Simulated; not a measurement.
A trial cell of Zr₃O, before relaxation:

```
Zr O
1.0
     4.27916    0.00000    0.00000
    -2.13958    3.70586    0.00000
     0.00000    0.00000    4.41937
Zr O
3 1
Cartesian
  0.9776 1.9062 4.1842
  0.0000 3.5994 4.1842
  -0.9776 1.9062 4.1842
  0.0000 2.4706 2.5864
```

All numbers below come from an electronic-structure code, DFT PBE, scalar-relativistic, plane waves, PAW. Cutoff 420 eV, Gaussian smearing, Γ-centred meshes. Cell and atoms relax first on a coarse mesh and then on a finer one. In between, the cell is made exact in the group found at 0.06 Å. In metals the finer mesh still leaves noise of several meV/atom or more. The steps can't lower the symmetry of their start. No spin polarisation in the relaxation; trial moments died out in a coarse test.

A guess keeps its type if space group and coordination stay and the shape of the cell changes little (axis ratios within about 15 %, angles within 6°); the volume may change.

Task: Does this structure survive the relaxation?

Result: It doesn't keep its type. The symmetry goes from P3m1 (No. 156) to P-6m2 (No. 187). The volume per atom grows by 32.6 %, from 17.5 to 23.2 Å³. The shortest distance goes from 1.96 Å (Zr–O and Zr–Zr) to 2.32 Å (Zr–O). Counting neighbours within 15 % of an atom's shortest distance, the start has O 3, Zr 3 and the end O 6, Zr 2. In detail, at the end Zr has 2 O at 2.32 Å, 4 Zr at 2.84–2.97 Å and 2 Zr at 3.17 Å; O has 6 Zr at 2.32 Å and 2 O at 2.84 Å.

Space group P-6m2 (No. 187). a = 6.142 Å, b = 6.142 Å, c = 2.844 Å, α = 90.00°, β = 90.00°, γ = 120.00°
```tsv
atom	site	symmetry	x	y	z
Zr	3k	mm2	0.1719	0.8281	0.5000
O	1a	-6m2	0.0000	0.0000	0.0000
```

The last run used a 12×12×16 mesh (in the run's order of axes) for its 4-atom cell and Gaussian smearing of 0.10 eV. A structure relaxed within its symmetry needn't be a true minimum. Another cell of Zr3O relaxed alike, in P6_322 (a cell as deposited in COD), lies 1.11 eV/atom lower, so this cell isn't the stable form at this level.

Wall time of the runs, where recorded: PBE single point (2 runs, 4 atoms), 4.8 to 12 s each; PBE cell relaxation (4 runs, 4 to 8 atoms), 16 s to 4.5 min each. They ran on one thread of Arm Neoverse V2. Launch command: `dft run input.yaml --threads 1 --pin off --max-ram 2560MiB --backend cpu --events-out ev --progress --plain --runs-dir out`. The times give a sense of scale, and aren't a controlled comparison. The hosts were shared, and the program was a development build.
